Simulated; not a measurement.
K3VS4: Coordination and 39K quadrupole coupling

Cell: a computed structure from the Materials Project (it need not be an observed phase), atoms as given.

```
K V S
1.0
     9.15111    0.00000    0.00000
     0.00000   10.58299    0.00000
     0.00000    0.00000    9.20845
K V S
12 4 16
Direct
  0.05331 0.95528 0.20793
  0.13782 0.25000 0.41700
  0.36218 0.75000 0.91700
  0.63782 0.25000 0.08300
  0.86218 0.75000 0.58300
  0.94669 0.45528 0.79207
  0.55331 0.54472 0.29207
  0.44669 0.04472 0.70793
  0.55331 0.95528 0.29207
  0.05331 0.54472 0.20793
  0.44669 0.45528 0.70793
  0.94669 0.04472 0.79207
  0.78351 0.75000 0.01450
  0.71649 0.25000 0.51450
  0.28351 0.75000 0.48550
  0.21649 0.25000 0.98550
  0.33113 0.08241 0.05105
  0.19710 0.25000 0.75266
  0.30290 0.75000 0.25266
  0.69710 0.25000 0.74734
  0.80290 0.75000 0.24734
  0.00028 0.25000 0.07953
  0.49972 0.75000 0.57953
  0.50028 0.25000 0.42047
  0.99972 0.75000 0.92047
  0.66887 0.58241 0.94895
  0.83113 0.41759 0.44895
  0.16887 0.91759 0.55105
  0.66887 0.91759 0.94895
  0.33113 0.41759 0.05105
  0.16887 0.58241 0.55105
  0.83113 0.08241 0.44895
```

Atom numbers follow the list; atoms alike are taken as one site, whose name carries the number of the first.

Level of theory: DFT, PBE, plane waves and PAW, scalar-relativistic, 420 eV cutoff, Γ-centred 3×3×3 k-points, Fermi–Dirac smearing 0.02 eV.

Q(39K) = 60.30 mb.

Q: Order the K environments from the weakest to the strongest quadrupole coupling.
A. K1: 7 S at 3.18–3.46 Å; also 1 K at 3.75 Å
B. K2: 7 S at 3.14–3.74 Å; also 2 K at 3.75 Å, 2 S at 4.20 Å

A: A (1.79 MHz, η = 0.67), B (2.31 MHz, η = 0.61).

Like point charges on the first shell alone (each adding as 1/d³) would give the same order.

Run time: a run of the calculation behind this (32 atoms in its input) took 33 s of wall time on 4 threads of Arm Neoverse V2, with a peak memory of 3.3 GiB. Launch command: `dft run input.yaml --threads 4 --pin off --max-ram 10240MiB --backend cpu --events-out ev --progress --plain --runs-dir out`. The host was shared, so the time is rough. The program was a development build.
